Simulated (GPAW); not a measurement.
A run of GPAW 26.7.0 is set up as follows.

File run.py:

```python
from ase import Atoms
from ase.dft.bandgap import bandgap
from ase.io import write
from ase.units import GPa
from gpaw import GPAW, PW

atoms = Atoms(['La', 'Se'],
              cell=[[0.0, 3.03, 3.03],
                    [3.03, 0.0, 3.03],
                    [3.03, 3.03, 0.0]],
              scaled_positions=[[0.0, 0.0, 0.0],
                                [0.5, 0.5, 0.5]],
              pbc=True)

calc = GPAW(mode=PW(800),
            xc='PBE',
            kpts={'size': (8, 8, 8), 'gamma': True},
            occupations={'name': 'fermi-dirac', 'width': 0.05},
            nbands=21,
            convergence={'density': 1e-05, 'energy': 1e-05},
            maxiter=150,
            txt='gpaw.txt')
atoms.calc = calc
energy = atoms.get_potential_energy()
forces = atoms.get_forces()
stress = atoms.get_stress()
calc.write('gs.gpw')
write('result.traj', atoms)
print(f'Energy: {energy:.6f} eV')
print('Forces (eV/A):')
print(forces.round(4))
print('Stress (GPa):', (stress / GPa).round(3))
print('Fermi level:', round(calc.get_fermi_level(), 4), 'eV')
print(f'Gap: {bandgap(calc)[0]:.4f} eV, direct: {bandgap(calc, direct=True)[0]:.4f} eV')
```

Potentials or basis: GPAW PAW data sets (gpaw-data 1.2.1), pw.

Run with:

```console
$ OMP_NUM_THREADS=1 python run.py
```

Question: Estimate the pressure.

Answer: 1.8 GPa.

Question: What does it give for the band gap on the k mesh?

Answer: None (metal or under the smearing width).

Caveat: one-centre terms of the f shell are cut off. Spin-orbit coupling is left out, which matters for the levels of La.

A run of the PBE single point behind this (2 atoms in its input) took 34 s (wall time) on one thread of Intel Xeon Platinum 8259CL (Skylake/Cascade Lake). The host was shared with other jobs, which can slow a run.
